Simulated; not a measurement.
## MgF₂: what symmetry allows forces and stress to be

```
CELL_PARAMETERS angstrom
3.36576 0.00000 0.00000
0.00000 1.49098 3.63406
0.00000 -1.49098 3.63406
ATOMIC_POSITIONS crystal
Mg 0.50000 0.96464 0.96464
F 0.00000 0.59949 0.59949
F 0.50000 0.31087 0.31087
```

All numbers below come from DFT PBE, scalar-relativistic, plane waves, PAW.

Settings: cutoff 420 eV, Γ-centred mesh 8×8×8 on the computed 3-atom cell, Gaussian smearing of 0.02 eV; no spin polarisation.

This distorted cell has space group Amm2, with 4 operations.

Question: Without a calculation: in which directions can each atom feel a force?

Answer: A force must be left unchanged by every operation that keeps its atom in place, so it lies in the space that those operations leave fixed. Atoms that the group maps onto each other feel forces of one size.
```tsv
atom	site symmetry	operations at the site	equivalent to atom	allowed force (Cartesian)
Mg1	mm2	4	1	along (0.00, 0.00, 1.00)
F2	mm2	4	2	along (0.00, 0.00, 1.00)
F3	mm2	4	3	along (0.00, 0.00, 1.00)
```

That leaves 3 independent force components of 9, tied by 1 condition that the forces sum to zero, so 2 remain. A relaxation in this cell that keeps the symmetry moves the atoms in these directions alone.

Question: And the stress tensor?

Answer: It must be invariant under the point group, which leaves 3 independent components: yz, xz, xy vanish.

Question: Do the computed values obey this?

Answer: Yes. Forces (eV/Å):
```
Mg1  0.000  0.000  1.897
F2   0.000  0.000 -1.372
F3   0.000  0.000 -0.525
```

Stress (GPa, compression positive, xx yy zz yz xz xy): -5.52 1.14 -6.25 0.00 0.00 0.00. The program imposes the same operations on density, forces and stress, so this confirms the analysis and is no independent test of the calculation.

This form isn't the usual stable structure of the compound.

Timing: the PBE single point behind this (3 atoms in its input) took 9.1 s of wall time on one thread (processor not recorded). Command: `dft run input.yaml --threads 1 --pin off --max-ram 1331MiB --backend cpu --events-out ev --progress --plain --runs-dir out`. The program was a development build.
